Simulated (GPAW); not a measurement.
# PbSe (Clausthalite) (Fm-3m) in GPAW: settings compared

One crystal, PbSe (Clausthalite), is run at these levels: PW91, RPBE; tasks: band structure, equation of state.

All numbers are computed with GPAW 26.7.0; they aren't measurements. Logs are shortened: lines on timing, memory, paths and dates and some standing lists are left out, and cuts for length are marked. The log counts tension as positive stress, the text compression.

**Experimental background.**

A printed reference work, monograph reports, for a bulk crystal of PbSe at 300 K: band gap 0.28 eV (direct).

The results are compared with them further down.

## Step 1: The structure

It takes space group Fm-3m (No. 225, cubic). Conventional cell: a = 6.121 Å, b = 6.121 Å, c = 6.121 Å, α = 90.00°, β = 90.00°, γ = 90.00°. Pb (site symmetry m-3m) is surrounded by 6 Se at 3.06 Å. Se (site symmetry m-3m) has 6 Pb at 3.06 Å as nearest neighbours.

## Step 2: Band structure, PW91, spin-orbit coupling, no magnetisation

Contents of run.py:

```python
import numpy as np
from ase import Atoms
from ase.dft.bandgap import bandgap
from ase.io import write
from ase.units import GPa
from gpaw import GPAW, PW, setup_paths
from gpaw.spinorbit import soc_eigenstates

setup_paths.insert(0, '.')

atoms = Atoms(['Pb', 'Se'],
              cell=[[0.0, 3.06065, 3.06065],
                    [3.06065, 0.0, 3.06065],
                    [3.06065, 3.06065, 0.0]],
              scaled_positions=[[0.0, 0.0, 0.0],
                                [0.5, 0.5, 0.5]],
              pbc=True)

calc = GPAW(mode=PW(600),
            xc='GGA_X_PW91+GGA_C_PW91',
            kpts={'size': (6, 6, 6), 'gamma': True},
            occupations={'name': 'fermi-dirac', 'width': 0.05},
            nbands=19,
            convergence={'density': 1e-05, 'energy': 1e-05},
            maxiter=150,
            txt='gpaw.txt')
atoms.calc = calc
energy = atoms.get_potential_energy()
forces = atoms.get_forces()
stress = atoms.get_stress()
calc.write('gs.gpw')
write('result.traj', atoms)
print(f'Energy: {energy:.6f} eV')
print('Forces (eV/A):')
print(forces.round(4))
print('Stress (GPa):', (stress / GPa).round(3))
print('Fermi level:', round(calc.get_fermi_level(), 4), 'eV')
print(f'Gap: {bandgap(calc)[0]:.4f} eV, direct: {bandgap(calc, direct=True)[0]:.4f} eV')

path = atoms.cell.bandpath('GXWKGLUWLK,UX', npoints=100, eps=1e-4)
bs_calc = calc.fixed_density(kpts=path, symmetry='off', nbands=31,
                             convergence={'bands': 'CBM+6.0', 'eigenstates': 1e-6}, txt='bands.txt')
bs = bs_calc.band_structure()
bs.write('bs.json')
print(f'Gap on the path: {bandgap(bs_calc)[0]:.4f} eV')

soc = soc_eigenstates(bs_calc, theta=54.7, phi=45)
np.savetxt('soc_bands.dat', soc.eigenvalues(), fmt='%.4f')
mesh = soc_eigenstates('gs.gpw', theta=54.7, phi=45)
np.savetxt('soc_mesh.dat', mesh.eigenvalues(), fmt='%.4f')
print('Fermi level with spin-orbit coupling:', round(mesh.fermi_level, 4), 'eV')
```

Potentials or basis: PAW data sets generated in the run's folder for this functional, pw.

The run is started by

```
$ gpaw-setup -f GGA_X_PW91+GGA_C_PW91 Pb Se
$ OMP_NUM_THREADS=1 python run.py
```

gpaw.txt:

```text
__  _  _
 | _ |_)|_||  |
 |__||  | ||/\| - 26.7.0

Input parameters:
  mode=PW(ecut=600.0),
  convergence={'density': 1e-05, 'energy': 1e-05},
  kpts=MonkhorstPack(size=(6, 6, 6), gamma=True),
  maxiter=150,
  nbands=19,
  occupations=Occupations(name='fermi-dirac', width=0.05),
  xc=XC(name='GGA_X_PW91+GGA_C_PW91')

Diagonalizing LCAO Hamiltonian
Converting LCAO to pw mode

                Se

       Pb

Atoms  # Å, Bohr magnetons
|   | symbol |        x |        y |        z |    initial magnetic moments |
|---|--------|----------|----------|----------|-----------------------------|
| 0 |     Pb | 0.000000 | 0.000000 | 0.000000 | ( 0.0000,  0.0000,  0.0000) |
| 1 |     Se | 3.060650 | 3.060650 | 3.060650 | ( 0.0000,  0.0000,  0.0000) |

Unit cell  # Å
| periodic |        x |        y |        z |  lengths |    angles |
|----------|----------|----------|----------|----------|-----------|
|      yes | 0.000000 | 3.060650 | 3.060650 | 4.328413 | 60.000000 |
|      yes | 3.060650 | 0.000000 | 3.060650 | 4.328413 | 60.000000 |
|      yes | 3.060650 | 3.060650 | 0.000000 | 4.328413 | 60.000000 |

Number of symmetries: 48
Symmetry operations  # r_c * U_cc + t_c -> r_c
|    | kind |            matrix            |
|----|------|------------------------------|
|  0 |  σ   |  1, 0, 0,  1, 0,-1,  1,-1, 0 |
|  1 |  C2  |  1, 0, 0,  1,-1, 0,  1, 0,-1 |
|  2 |  E   |  1, 0, 0,  0, 1, 0,  0, 0, 1 |
|  3 |  σ   |  1, 0, 0,  0, 0, 1,  0, 1, 0 |
|  4 |  C4  |  1, 0,-1,  1, 0, 0,  1,-1, 0 |
|  5 |  S6  |  1, 0,-1,  1,-1, 0,  1, 0, 0 |
|  6 |  σ   |  1, 0,-1,  0, 1,-1,  0, 0,-1 |
|  7 |  C3  |  1, 0,-1,  0, 0,-1,  0, 1,-1 |
|  8 |  S6  |  1,-1, 0,  1, 0, 0,  1, 0,-1 |
|  9 |  C4  |  1,-1, 0,  1, 0,-1,  1, 0, 0 |
| 10 |  C3  |  1,-1, 0,  0,-1, 1,  0,-1, 0 |
| 11 |  σ   |  1,-1, 0,  0,-1, 0,  0,-1, 1 |
| 12 |  σ   |  0, 1, 0,  1, 0, 0,  0, 0, 1 |
| 13 |  C4  |  0, 1, 0,  0, 1,-1, -1, 1, 0 |
| 14 |  C3  |  0, 1, 0,  0, 0, 1,  1, 0, 0 |
| 15 |  S6  |  0, 1, 0, -1, 1, 0,  0, 1,-1 |
| 16 |  C2  |  0, 1,-1,  1, 0,-1,  0, 0,-1 |
| 17 |  σ   |  0, 1,-1,  0, 1, 0, -1, 1, 0 |
| 18 |  S4  |  0, 1,-1,  0, 0,-1,  1, 0,-1 |
| 19 |  C4  |  0, 1,-1, -1, 1, 0,  0, 1, 0 |
| 20 |  C3  |  0, 0, 1,  1, 0, 0,  0, 1, 0 |
| 21 |  σ   |  0, 0, 1,  0, 1, 0,  1, 0, 0 |
| 22 |  S6  |  0, 0, 1,  0,-1, 1, -1, 0, 1 |
| 23 |  C4  |  0, 0, 1, -1, 0, 1,  0,-1, 1 |
| 24 |  S4  |  0, 0,-1,  1, 0,-1,  0, 1,-1 |
| 25 |  C3  |  0, 0,-1,  0, 1,-1,  1, 0,-1 |
| 26 |  C2  |  0, 0,-1,  0,-1, 0, -1, 0, 0 |
| 27 |  S6  |  0, 0,-1, -1, 0, 0,  0,-1, 0 |
| 28 |  S4  |  0,-1, 1,  1,-1, 0,  0,-1, 0 |
| 29 |  C4  |  0,-1, 1,  0, 0, 1, -1, 0, 1 |
| 30 |  C2  |  0,-1, 1,  0,-1, 0,  1,-1, 0 |
| 31 |  σ   |  0,-1, 1, -1, 0, 1,  0, 0, 1 |
| 32 |  C3  |  0,-1, 0,  1,-1, 0,  0,-1, 1 |
| 33 |  S6  |  0,-1, 0,  0, 0,-1, -1, 0, 0 |
| 34 |  S4  |  0,-1, 0,  0,-1, 1,  1,-1, 0 |
| 35 |  C2  |  0,-1, 0, -1, 0, 0,  0, 0,-1 |
| 36 |  C2  | -1, 1, 0,  0, 1, 0,  0, 1,-1 |
| 37 |  S6  | -1, 1, 0,  0, 1,-1,  0, 1, 0 |
| 38 |  S4  | -1, 1, 0, -1, 0, 1, -1, 0, 0 |
| 39 |  C3  | -1, 1, 0, -1, 0, 0, -1, 0, 1 |
| 40 |  S6  | -1, 0, 1,  0, 0, 1,  0,-1, 1 |
| 41 |  C2  | -1, 0, 1,  0,-1, 1,  0, 0, 1 |
| 42 |  C3  | -1, 0, 1, -1, 1, 0, -1, 0, 0 |
| 43 |  S4  | -1, 0, 1, -1, 0, 0, -1, 1, 0 |
| 44 |  C2  | -1, 0, 0,  0, 0,-1,  0,-1, 0 |
| 45 |  i   | -1, 0, 0,  0,-1, 0,  0, 0,-1 |
| 46 |  σ   | -1, 0, 0, -1, 1, 0, -1, 0, 1 |
| 47 |  C2  | -1, 0, 0, -1, 0, 1, -1, 1, 0 |

BZ-sampling:
  Number of BZ points: 216
  Number of IBZ points: 16

  Monkhorst-Pack size: [6, 6, 6]
  Monkhorst-Pack shift: [0.08333333333333333, 0.08333333333333333, 0.08333333333333333]

K-points  # in reciprocal-cell coordinates
|     |                                coordinates |     weight |
|-----|--------------------------------------------|------------|
|   0 | (  0.00000000,   0.00000000,   0.00000000) | 0.00462963 |
|   1 | (  0.16666667,   0.16666667,   0.00000000) | 0.02777778 |
|   2 | (  0.16666667,   0.16666667,   0.16666667) | 0.03703704 |
|   3 | (  0.33333333,   0.16666667,   0.16666667) | 0.05555556 |
|   4 | (  0.33333333,   0.33333333,  -0.33333333) | 0.05555556 |
|   5 | (  0.33333333,   0.33333333,   0.00000000) | 0.02777778 |
|   6 | (  0.33333333,   0.33333333,   0.16666667) | 0.11111111 |
|   7 | (  0.33333333,   0.33333333,   0.33333333) | 0.03703704 |
|   8 | (  0.50000000,   0.33333333,  -0.33333333) | 0.11111111 |
|   9 | (  0.50000000,   0.33333333,  -0.16666667) | 0.05555556 |
| ... |                                            |            |
|  15 | (  0.50000000,   0.50000000,   0.50000000) | 0.01851852 |

Plane wave coefficients: 1936
Cutoff: 600.0 eV

Spin-components: 1 (collinear spins)
Bands:           19
Projectors:      11
Spin-degeneracy: 2
Datatype:        complex128

Parallelization:
  kpt:    1
  domain: 1
  band:   1

Density:
  Valence electrons: 20.0
  Components: 1
  Grid points: [25 25 25]
  Charge: 0.0  # |e|

Potential:
  Grid points: [25 25 25]

species:
  Pb:
    name:    Lead
    Z:       82.0
    valence: 14
    core:    68
    charge:  0.0  # [|e|]
    compensation charges:
      type: gauss
      rc: 0.38  # [Å]
      lmax: 2
    cutoffs:
      filter: 2.36  # [Å]
      core: 2.43  # [Å]
    projectors
    | kind |    occ | energy [eV] | rcut [Å] |
    |------|--------|-------------|----------|
    |   6s |  2.000 |     -12.042 |    1.259 |
    |   6p |  2.000 |      -3.552 |    1.275 |
    |   5d | 10.000 |     -21.241 |    1.217 |
    |    s |        |      15.170 |    1.259 |
    |    p |        |      23.659 |    1.275 |
    |    d |        |       5.970 |    1.217 |

    Using partial waves for Pb as LCAO basis

  Se:
    name:    Selenium
    Z:       34.0
    valence: 6
    core:    28
    charge:  0.0  # [|e|]
    compensation charges:
      type: gauss
      rc: 0.27  # [Å]
      lmax: 2
    cutoffs:
      filter: 1.77  # [Å]
      core: 2.67  # [Å]
    projectors
    | kind |    occ | energy [eV] | rcut [Å] |
    |------|--------|-------------|----------|
    |   4s |  2.000 |     -17.350 |    0.847 |
    |   4p |  4.000 |      -6.562 |    1.005 |
    |    s |        |       9.861 |    0.847 |
    |    p |        |      20.650 |    1.005 |
    |    d |        |       0.000 |    0.847 |

    Using partial waves for Se as LCAO basis

Reference energy: -633443.767082  # eV

eigensolver:
  PPCG
  Converge bands: occupied
  niter=2

density mixing:
  MSR1-Mixer
  Pratt-step length: 0.05
  Maximum mixing coefficient: 0.75
  Old densities: 10
  SVD Regularization: 0.005
  Good broyden scale: 1.0
  Trust region scale: 1.0
  Backstep threshold: 4.0
  History deletion threshold: 6.0
  Fourier metric: weight=20.0, sigma=0.015

occupation numbers:
  Fermi-Dirac:
    width: 0.0500  # eV

poisson solver:
  ecut: 4800.0  # eV

xc functional:
  name: GGA_X_PW91+GGA_C_PW91 with 2 nearest neighbor stencil

convergence criteria:
- Maximum integral of absolute [dens]ity change: 1e-05 electrons / valence electron
- Maximum [total energy] change in last 3 cyles: 1e-05 eV / valence electron
- Maximum integral of absolute [eigenst]ate change: 4e-08 eV^2 / valence electron
maximum number of iterations: 150

SCF iterations
|iter     | |      energy | eigst |  dens |
|---------|-|-------------|-------|-------|
|iter:   1| |   -8.726805 | -0.22 |       |
|iter:   2| |   -8.665123 | -2.07 | -1.23 |
|iter:   3| |   -8.465082 | -1.91 | -1.28 |
|iter:   4| |   -8.466187 | -3.78 | -1.90 |
|iter:   5| |   -8.466695 | -4.37 | -2.29 |
|iter:   6| |   -8.466718 | -5.57 | -3.25 |
|iter:   7| |   -8.466720c| -6.74 | -3.79 |
|iter:   8| |   -8.466720c| -7.67c| -4.48 |
|iter:   9| |   -8.466720c| -7.79c| -5.26c|

Converged in 9 steps
Energy contributions relative to reference atoms: (reference = -633443.767082)

Energy contributions:
  Kinetic:          19.481997
  Coulomb:         -19.708689
  Zero:             -0.040167
  External:          0.000000
  Xc:               -8.199359
  Entropy:          -0.001004
  Spinorbit:         0.000000
  ----------------------------
  Free energy:      -8.467222
  Extrapolated:     -8.466720

dipole moment: (-25.898528, -25.898528, -25.898528)  # |e|*Ang

Fermi level: 6.186
Eigenvalues  # (at kpt = [0.000, 0.000, 0.000])
| band index |      eig [eV] | occ [0-2] |
|------------|---------------|-----------|
|          0 |       -10.789 |     2.000 |
|        ... |               |           |
|          2 |       -10.786 |     2.000 |
|          3 |       -10.786 |     2.000 |
|          4 |       -10.786 |     2.000 |
|          5 |        -7.557 |     2.000 |
|          6 |        -0.242 |     2.000 |
|          7 |         4.154 |     2.000 |
[... 9 lines left out ...]
|         17 |        14.467 |     0.000 |
|         18 |        15.079 |     0.000 |

Gap: 0.249 eV
Transition (v -> c):
  (s=0, k=15, n=9, [0.50, 0.50, 0.50]) -> (s=0, k=15, n=10, [0.50, 0.50, 0.50])
No difference between direct/indirect transitions

Forces  # eV/Ang
|       x |        y |        z |
|---------|----------|----------|
| 0.00000 |  0.00000 |  0.00000 |  # Pb   0
| 0.00000 | -0.00000 | -0.00000 |  # Se   1

Stress tensor  # eV/Ang^3
|         x |         y |         z |
|-----------|-----------|-----------|
| -0.012330 | -0.000000 | -0.000000 |
| -0.000000 | -0.012330 | -0.000000 |
| -0.000000 | -0.000000 | -0.012330 |

# Writing to gs.gpw (mode='')
```

It took 60 s on 1 thread of Arm Neoverse V2, shared host; peak memory 0.34 GiB.

What came out:

```
Free energy             : -8.4672 eV
Pressure                : 2.0 GPa
Band gap on the k mesh  : 0.41 eV, direct
Band gap along the path : 0.44 eV, indirect (least direct gap 0.48 eV)
```

Levels at the corners of the path, in eV from the valence-band top:
| point | band 17 | band 18 | band 19 | band 20 | band 21 | band 22 | band 23 | band 24 |
| --- | --- | --- | --- | --- | --- | --- | --- | --- |
| Γ | -1.25 | -1.25 | -1.25 | -1.25 | 3.12 | 3.12 | 6.06 | 6.06 |
| X | -3.16 | -3.16 | -2.57 | -2.57 | 4.13 | 4.13 | 4.70 | 4.70 |
| W | -3.72 | -3.72 | -0.38 | -0.38 | 1.99 | 1.99 | 5.26 | 5.26 |
| K | -2.50 | -2.50 | -1.88 | -1.88 | 3.24 | 3.25 | 4.57 | 4.57 |
| Γ | -1.25 | -1.25 | -1.25 | -1.25 | 3.12 | 3.12 | 6.06 | 6.06 |
| L | -0.95 | -0.95 | -0.04 | -0.04 | 0.44 | 0.44 | 1.80 | 1.80 |
| U | -2.50 | -2.50 | -1.88 | -1.88 | 3.24 | 3.25 | 4.57 | 4.57 |
| W | -3.72 | -3.72 | -0.38 | -0.38 | 1.99 | 1.99 | 5.26 | 5.26 |
| L | -0.95 | -0.95 | -0.04 | -0.04 | 0.44 | 0.44 | 1.80 | 1.80 |
| K | -2.50 | -2.50 | -1.88 | -1.88 | 3.24 | 3.25 | 4.57 | 4.57 |
| U | -2.50 | -2.50 | -1.88 | -1.88 | 3.24 | 3.25 | 4.57 | 4.57 |
| X | -3.16 | -3.16 | -2.57 | -2.57 | 4.13 | 4.13 | 4.70 | 4.70 |

Caveat: spin-orbit coupling was added after a scalar SCF, so levels and gaps hold it while energy, forces, pressure and moments don't; this program's spin-orbit splittings come out too wide for heavy elements.

## Step 3: Equation of state, RPBE

Contents of run.py:

```python
from ase.eos import EquationOfState
from ase.io import Trajectory, read
from ase.units import GPa
from gpaw import GPAW, PW

atoms = read('PbSe.cif')

traj = Trajectory('eos.traj', 'w')
volumes, energies = [], []
for x in [0.94, 0.96, 0.98, 1.0, 1.02, 1.04, 1.06]:
    a = atoms.copy()
    a.set_cell(atoms.cell * x**(1 / 3), scale_atoms=True)
    calc = GPAW(mode=PW(600),
                xc='RPBE',
                kpts={'size': (6, 6, 6), 'gamma': True},
                occupations={'name': 'fermi-dirac', 'width': 0.05},
                nbands=19,
                convergence={'density': 1e-05, 'energy': 1e-05},
                maxiter=150,
                txt=f'eos-{x:.2f}.txt')
    a.calc = calc
    energies.append(a.get_potential_energy(force_consistent=True))
    volumes.append(a.get_volume())
    p = -a.get_stress()[:3].mean() / GPa
    calc.write(f'eos-{x:.2f}.gpw')
    traj.write(a)
    print(f'{x:.2f} {volumes[-1]:10.4f} A^3 {energies[-1]:14.6f} eV {p:9.3f} GPa', flush=True)

v0, e0, B = EquationOfState(volumes, energies, eos='birchmurnaghan').fit()
print(f'V0 = {v0:.4f} A^3, E0 = {e0:.6f} eV, B0 = {B / GPa:.2f} GPa')
```

Contents of PbSe.cif:

```cif
data_PbSe
_cell_length_a 4.32841274
_cell_length_b 4.32841274
_cell_length_c 4.32841274
_cell_angle_alpha 60.00000000
_cell_angle_beta 60.00000000
_cell_angle_gamma 60.00000000
_space_group_name_H-M_alt 'P1'
_space_group_name_Hall 'P 1'
_space_group_IT_number 1
loop_
_space_group_symop_operation_xyz
'x,y,z'
loop_
_atom_site_label
_atom_site_type_symbol
_atom_site_symmetry_multiplicity
_atom_site_Wyckoff_symbol
_atom_site_fract_x
_atom_site_fract_y
_atom_site_fract_z
_atom_site_occupancy
Pb1 Pb 1 a 0.0000000000 0.0000000000 0.0000000000 1
Se1 Se 1 a 0.5000000000 0.5000000000 0.5000000000 1
```

Potentials or basis: the program's PAW data sets (release 1.2.1) made for this functional, pw.

The run is started by

```
$ OMP_NUM_THREADS=1 python run.py
```

It took 65 s on 1 thread of Arm Neoverse V2, shared host; peak memory 0.24 GiB.

It converged, with:

```
Equilibrium volume : 31.04 Å³/atom (rough: see the caveat)
Bulk modulus       : 43 GPa (rough)
```

Energy against volume, from the lowest point:
```
volume (Å³/atom)  energy (meV/atom)
          26.951              88.82
          27.524              62.97
          28.097              42.05
          28.671              25.69
          29.244              13.47
          29.818               5.03
          30.391               0.00
```

Caveat: the minimum lies near or beyond the end of the volumes run. The run has no spin-orbit coupling, so splittings on Pb are missing.

## Step 4: Comparison with measurements

Step 2. A measured gap of PbSe is 0.28 eV (direct; 300 K; a printed reference work, monograph); the calculated 0.41 eV misses it by +0.13 eV. 2 values of this kind are on record (0.15 to 0.28 eV); this one was drawn at random. The value is that of PW91 on a finite k mesh, which can miss the band edges, without temperature or zero-point motion.
